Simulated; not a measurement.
What DFT gives for BeBr$_{2}$

```
Br Be
1.0
     0.00000    0.00000    5.55408
     5.58013    0.00000    0.00000
     2.79006    5.21289   -2.77704
Br Be
4 2
Direct
  0.11501 0.09919 0.23002
  0.88499 0.90081 0.76998
  0.38499 0.32921 0.76998
  0.61501 0.67079 0.23002
  0.25000 0.00000 0.00000
  0.75000 0.00000 0.00000
```

Method: PBEsol, no spin polarisation; PAW, plane waves to 420 eV, 5×5×5 Γ-centred mesh, fermi-dirac occupations (width 0.1 eV), atoms fixed.

- Electronic structure: The gap is 5.15 eV, indirect (the least direct gap found is 5.33 eV). A semilocal functional usually gives too small a gap.
- Formation energy: -1.01 eV an atom against the elements' usual phases (free molecules for gases, crystals otherwise, with no correction for O₂ or N₂), so it is bound against them; other compounds may still compete. Relaxing would lower it.
- Charges: Bader charges in e: Be +1.64, Br -0.82. In the mean Be gives up most and Br takes most.
- Stress: The pressure is -0.1 GPa (compression positive), so with the atoms held at these fractions the cell is close to zero pressure.

Origin: a database entry at a rescaled volume.

Cost: the run behind this (6 atoms in its input) took 66 s (wall time) on one thread (processor not recorded). The program was a development build.
